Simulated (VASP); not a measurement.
# InAs (F-43m) in VASP: notebook, part 2 of 2

VASP 6.6.1. The steps go on from the part before.

### Step 3. Single point, HSE06 (supercell [3, 3, 2], atoms moved at random, drawn with an rms of 0.05 Å)

Contents of POSCAR:

```
InAs
1.0
    0.0000000000      9.0540000000      9.0540000000
    9.0540000000      0.0000000000      9.0540000000
    6.0360000000      6.0360000000      0.0000000000
In As
18 18
Direct
    0.0013360000     -0.0002410000      0.0020790000
    0.0043980000     -0.0029190000      0.4979020000
    0.0024560000      0.3320850000     -0.0007960000
    0.0004660000      0.3346790000      0.4994430000
    0.0001510000      0.6649180000     -0.0010370000
   -0.0014110000      0.6671080000      0.5023140000
    0.3342160000     -0.0008560000     -0.0026020000
    0.3376020000     -0.0009330000      0.5000290000
    0.3344060000      0.3316820000     -0.0109980000
    0.3347470000      0.3326400000      0.4989420000
    0.3273570000      0.6713920000      0.0034380000
    0.3321190000      0.6700780000      0.5050360000
    0.6650650000      0.0021560000     -0.0057890000
    0.6633210000      0.0010820000      0.4989190000
    0.6650580000      0.3346160000     -0.0022830000
    0.6657290000      0.3325940000      0.5015840000
    0.6676910000      0.6667050000      0.0028930000
    0.6684040000      0.6632680000      0.5010310000
    0.2482830000      0.2547470000      0.3722490000
    0.2474440000      0.2515160000      0.8726270000
    0.2487350000      0.5813440000      0.3782530000
    0.2513920000      0.5803950000      0.8739040000
    0.2481370000      0.9130670000      0.3815700000
    0.2511150000      0.9145660000      0.8794150000
    0.5863430000      0.2478300000      0.3742250000
    0.5788220000      0.2496010000      0.8800510000
    0.5840610000      0.5851740000      0.3716920000
    0.5783310000      0.5843760000      0.8743980000
    0.5819350000      0.9159440000      0.3804770000
    0.5848490000      0.9167030000      0.8749410000
    0.9154830000      0.2508700000      0.3780510000
    0.9151160000      0.2440930000      0.8825740000
    0.9145900000      0.5806880000      0.3782800000
    0.9164650000      0.5863930000      0.8720650000
    0.9200030000      0.9173690000      0.3733220000
    0.9120730000      0.9162430000      0.8775390000
```

Contents of INCAR.step1:

```
PREC = Accurate
ENCUT = 520
EDIFF = 1E-5
ISMEAR = 0
SIGMA = 0.05
LREAL = Auto
LASPH = T
NELM = 80
ALGO = Normal
ISIF = 2
LWAVE = T
LCHARG = F
NSIM = 16
GGA = PE
LUSENCCL = F
```

Contents of INCAR.step2:

```
PREC = Accurate
ENCUT = 520
EDIFF = 1E-5
ISMEAR = 0
SIGMA = 0.05
LREAL = Auto
LASPH = T
NELM = 80
ALGO = Normal
ISIF = 2
LWAVE = F
LCHARG = F
GGA = PE
LHFCALC = T
HFSCREEN = 0.2
PRECFOCK = Fast
NSIM = 16
ISTART = 1
LUSENCCL = F
```

Contents of KPOINTS:

```
regular mesh
0
Gamma
  1 1 1
```

Potentials or basis: VASP PAW PBE potentials, release 64 (In_d, As).

Started as:

```
cat potpaw_PBE.64/In_d/POTCAR potpaw_PBE.64/As/POTCAR > POTCAR
cp INCAR.step1 INCAR
mpirun -np 1 vasp_gam > vasp.out
cp INCAR.step2 INCAR
mpirun -np 1 vasp_gam > vasp.out
```

OUTCAR:

```text
PREC = Accurate
   ENCUT = 520
   EDIFF = 1E-5
   ISMEAR = 0
   LREAL = Auto
   LASPH = T
   NELM = 80
   ISIF = 2
   GGA = PE
   LHFCALC = T
   HFSCREEN = 0.2
   PRECFOCK = Fast
   ISTART = 1

 ion  position               nearest neighbor table
   1  0.001  1.000  0.002-  32 2.55  35 2.59  24 2.61  36 2.67
   2  0.004  0.997  0.498-  23 2.55  35 2.58  36 2.65  31 2.65
   3  0.002  0.332  0.999-  20 2.56  31 2.64  32 2.65  34 2.66
   4  0.000  0.335  0.499-  33 2.57  19 2.59  31 2.61  32 2.67
   5  0.000  0.665  0.999-  34 2.58  22 2.63  36 2.63  33 2.64
   6  0.999  0.667  0.502-  34 2.58  21 2.62  35 2.62  33 2.65
[... 28 lines left out ...]
  35  0.920  0.917  0.373-   2 2.58   1 2.59   6 2.62  14 2.68
  36  0.912  0.916  0.878-  13 2.58   5 2.63   2 2.65   1 2.67

  LATTYP: Found a base centered monoclinic cell.
 ALAT       =    18.6042014610
 B/A-ratio  =     0.6882472016
 C/A-ratio  =     0.4588314677
 COS(beta)  =    -0.2294157339

  Lattice vectors:

 A1 = (  -6.0360000000,   3.0180000000,   9.0540000000)
 A2 = (   3.0180000000,  -6.0360000000,   9.0540000000)
 A3 = (   6.0360000000,   6.0360000000,   0.0000000000)

Analysis of symmetry for initial positions (statically):
=====================================================================
 Subroutine PRICEL returns:
 Original cell was already a primitive cell.

 Routine SETGRP: Setting up the symmetry group for a
 base centered monoclinic supercell.

 Subroutine GETGRP returns: Found  1 space group operations
 (whereof  1 operations were pure point group operations)
 out of a pool of  4 trial point group operations.

The static configuration has the point symmetry C_1 .

Analysis of symmetry for dynamics (positions and initial velocities):
=====================================================================
 Subroutine PRICEL returns:
[... 185 lines left out ...]
   AEXX    =    0.2500 exact exchange contribution
   HFSCREEN=    0.2000 screening length (either q_TF or 0.3 A-1)
   HFSCREENC=   0.2000 screening length for correlation (either q_TF or 0.3 A-1)
   ENCUTFOCK=  -1.0 apply spherical cutoff to Coloumb kernel
   IVDW    =     0    specifies the selected vdW correction
   LEPSILON=     F    determine dielectric tensor
   LRPA    =     F    only Hartree local field effects (RPA)
 non-spin polarized calculation
 Gauss-broadening in eV      SIGMA  =   0.05
  energy-cutoff  :      520.00
  volume of cell :      989.60
 maximum number of plane-waves:     13324
 NGX is ok and might be reduce to    96
  NGX = 48; NGY = 48; NGZ = 32

 number of electron     324.0000000 magnetization

 Free energy of the ion-electron system (eV)
  ---------------------------------------------------
  ext. energy  EPLUGINS =         0.00000000
  ---------------------------------------------------
  free energy    TOTEN  =      -156.52323226 eV

  energy without entropy =     -156.52323226  energy(sigma->0) =     -156.52323226

 E-fermi :   4.4766     XC(G=0):  -7.5401

 val. band max:        4.2179084304   @ k =   0.0000   0.0000   0.0000
 cond. band min:       4.9172640500   @ k =   0.0000   0.0000   0.0000
 fundamental gap:      0.6993556196
 Fermi energy:         4.4765627381

 k-point     1 :       0.0000    0.0000    0.0000
  band No.  band energies     occupation
      1     -12.2295      2.00000
      2     -12.2244      2.00000
      3     -12.2159      2.00000
      4     -12.2105      2.00000
      5     -12.1848      2.00000
      6     -12.1800      2.00000
[... 166 lines left out ...]
    173       6.8926      0.00000
    174       6.9323      0.00000
 [bands above 174 left out]

------------------------ aborting loop because EDIFF is reached ----------------------------------------

  FORCE on cell =-STRESS in cart. coord.  units (eV):
  Direction    XX          YY          ZZ          XY          YZ          ZX
  --------------------------------------------------------------------------------------
  -------------------------------------------------------------------------------------
  Total       23.5804131     23.7471634      6.7364842      9.5408812      3.8206298      3.1075709
  in kB       38.1769988     38.4469698     10.9064565     15.4468121      6.1856498      5.0311982
  external PRESSURE =      29.1768084 kB  Pullay stress =       0.0000000 kB

 VOLUME and BASIS-vectors are now :
 -----------------------------------------------------------------------------
  energy-cutoff  :      520.00
  volume of cell :      989.60
      direct lattice vectors                 reciprocal lattice vectors
     0.000000000  9.054000000  9.054000000    -0.055224210  0.055224210  0.055224210
     9.054000000  0.000000000  9.054000000     0.055224210 -0.055224210  0.055224210
     6.036000000  6.036000000  0.000000000     0.082836315  0.082836315 -0.082836315

 POSITION                                       TOTAL-FORCE (eV/Angst)
 -----------------------------------------------------------------------------------
      9.06437      0.02464      9.06391        -0.326343     -0.066389     -0.166244
     12.03291      3.04516      9.06739         0.652607     -0.135612      0.044504
      9.03789      6.05343      3.02893         0.447621     -0.305613     -0.144134
      6.04482      3.01886      3.03440         0.109653      0.308802     -0.170223
     12.04991      6.03111      6.02153         0.269384      0.171592      0.345427
      9.07196     12.07319     15.08122        -0.171334     -0.147886      0.312344
[... 28 lines left out ...]
     10.55923     10.58308     16.63557         0.039177     -0.293716     -0.669697
     13.59249     13.55473     16.55357        -0.106256      0.300471      0.166826
 -----------------------------------------------------------------------------------
    total drift:                               -0.027114      0.007064     -0.034050

  FREE ENERGIE OF THE ION-ELECTRON SYSTEM (eV)
  ---------------------------------------------------
  free  energy   TOTEN  =      -156.5232322623 eV

  energy  without entropy=     -156.5232322623  energy(sigma->0) =     -156.52323226
```

OUTCAR.step1:

```text
PREC = Accurate
   ENCUT = 520
   EDIFF = 1E-5
   ISMEAR = 0
   LREAL = Auto
   LASPH = T
[... 484 lines left out ...]
     12.04991      6.03111      6.02153         0.251172      0.212823      0.441899
      9.07196     12.07319     15.08122        -0.183445     -0.138726      0.374044
[... 28 lines left out ...]
     10.55923     10.58308     16.63557         0.084164     -0.285552     -0.729937
     13.59249     13.55473     16.55357        -0.058327      0.271230      0.052431
 -----------------------------------------------------------------------------------
    total drift:                               -0.026083      0.007865     -0.033923

  FREE ENERGIE OF THE ION-ELECTRON SYSTEM (eV)
  ---------------------------------------------------
  free  energy   TOTEN  =      -126.9703905028 eV

  energy  without entropy=     -126.8997466065  energy(sigma->0) =     -126.93506855
```

OSZICAR.step1:

```text
N       E                     dE             d eps       ncg     rms          rms(c)
DAV:   1     0.403159930156E+04    0.40316E+04   -0.16108E+05   388   0.213E+03
DAV:   2     0.558015013082E+03   -0.34736E+04   -0.33874E+04   388   0.563E+02
DAV:   3    -0.837899324068E+02   -0.64180E+03   -0.61410E+03   452   0.224E+02
DAV:   4    -0.131114158615E+03   -0.47324E+02   -0.46401E+02   456   0.616E+01
DAV:   5    -0.133195046247E+03   -0.20809E+01   -0.20735E+01   552   0.125E+01    0.225E+01
DAV:   6    -0.127316539526E+03    0.58785E+01   -0.15557E+01   552   0.168E+01    0.113E+01
DAV:   7    -0.126934841512E+03    0.38170E+00   -0.53156E+00   584   0.486E+00    0.341E+00
DAV:   8    -0.126944592926E+03   -0.97514E-02   -0.38820E-01   584   0.286E+00    0.196E+00
DAV:   9    -0.126961160699E+03   -0.16568E-01   -0.39979E-02   456   0.647E-01    0.870E-01
DAV:  10    -0.126968071322E+03   -0.69106E-02   -0.12101E-02   488   0.566E-01    0.215E-01
DAV:  11    -0.126970131357E+03   -0.20600E-02   -0.35955E-03   488   0.189E-01    0.621E-02
DAV:  12    -0.126970299701E+03   -0.16834E-03   -0.34292E-04   520   0.971E-02    0.516E-02
DAV:  13    -0.126970386776E+03   -0.87076E-04   -0.14034E-04   392   0.305E-02    0.275E-02
DAV:  14    -0.126970390503E+03   -0.37263E-05   -0.44702E-06   296   0.108E-02
   1 F= -.12697039E+03 E0= -.12693507E+03  d E =-.706439E-01
```

Run time: 3.4 min. Hardware: 1 × NVIDIA H100 80GB with 1 thread of AMD EPYC 7R13 (Zen 3), shared host; peak memory 3.2 GiB.

The run converged, but some of its settings lie outside the range that counts as converged, so its numbers aren't taken as properties of the crystal.

Results:

- Free energy: -156.5232 eV
- Pressure: 2.9 GPa
- Largest force: 0.802 eV/Å
- Band gap on the k mesh: 0.70 eV

Caveat: the k mesh is coarse (spacing up to 0.90 Å⁻¹), so the values aren't converged, least of all with exact exchange; the PAW data sets were made with another functional, which shifts forces and pressure a little; spin-orbit coupling is left out, which moves the levels of the heavy elements; an odd mesh through Γ misses points on the zone boundary, where band edges often lie.
